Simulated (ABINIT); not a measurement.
Set up this calculation in ABINIT 10.8.3 (patched build), as the native input.

| Quantity | Value |
| --- | --- |
| Task | band structure |
| Functional | LDA |
| Potentials or basis | PseudoDojo NC SR LDA v0.4.1 standard |
| Cutoff | 816 eV |
| k mesh | 8 × 8 × 8 |
| Occupations | fermi-dirac, width 0.05 eV |
| Spin | no spin polarisation |

The system is HgS.

```xyz
2
Lattice="0.0000 2.7908 2.7908 2.7908 0.0000 2.7908 2.7908 2.7908 0.0000" Properties=species:S:1:pos:R:3 pbc="T T T"
Hg    0.0000    0.0000    0.0000
S     2.7908    2.7908    2.7908
```

Measurements of this composition are mostly on another form, of space group No. 152.

The input as run:

run.abi

```
ndtset 2

pp_dirpath "./"
pseudos "Hg.upf, S.upf"

acell 7.4582533622 7.4582533622 7.4582533622
rprim
     0.0000000000     0.7071067812     0.7071067812
     0.7071067812     0.0000000000     0.7071067812
     0.7071067812     0.7071067812     0.0000000000
ntypat 2
znucl 80 16
natom 2
typat 1 2
xred
     0.0000000000     0.0000000000     0.0000000000
     0.5000000000     0.5000000000     0.5000000000

ecut 30.0

ixc 7

occopt 3
tsmear 0.05 eV

nstep 100

iomode 3
prtwf 0
prteig 0
prtebands 0
prtden1 1

kptopt1 1
ngkpt1 8 8 8
nshiftk1 1
shiftk1 0.0 0.0 0.0
nband1 17
tolvrs1 1.0e-10

iscf2 -2
getden2 1
nband2 23
nbdbuf2 4
tolwfr2 1.0e-11
kptopt2 -9
ndivsm2 8
prteig2 1
prtvol2 -3
kptbounds2
     0.0000000000     0.0000000000     0.0000000000
     0.5000000000     0.0000000000     0.5000000000
     0.5000000000     0.2500000000     0.7500000000
     0.3750000000     0.3750000000     0.7500000000
     0.0000000000     0.0000000000     0.0000000000
     0.5000000000     0.5000000000     0.5000000000
     0.6250000000     0.2500000000     0.6250000000
     0.5000000000     0.2500000000     0.7500000000
     0.5000000000     0.5000000000     0.5000000000
     0.3750000000     0.3750000000     0.7500000000
```

Potentials or basis: PseudoDojo NC SR LDA v0.4.1 standard.

Run with:

```sh
$ abinit run.abi > log 2>&1
```

Results of the run:

- Pressure: -7.4 GPa
- Band gap on the k mesh: none (metal or under the smearing width)
- Valence electrons inside the program's atomic spheres: Hg 16.52; S 3.79

Caveat: spin-orbit coupling is left out, which moves the levels of the heavy elements.

Wall time 2.9 min on 1 thread of Arm Neoverse V1, on a shared host, peak memory 0.18 GiB.
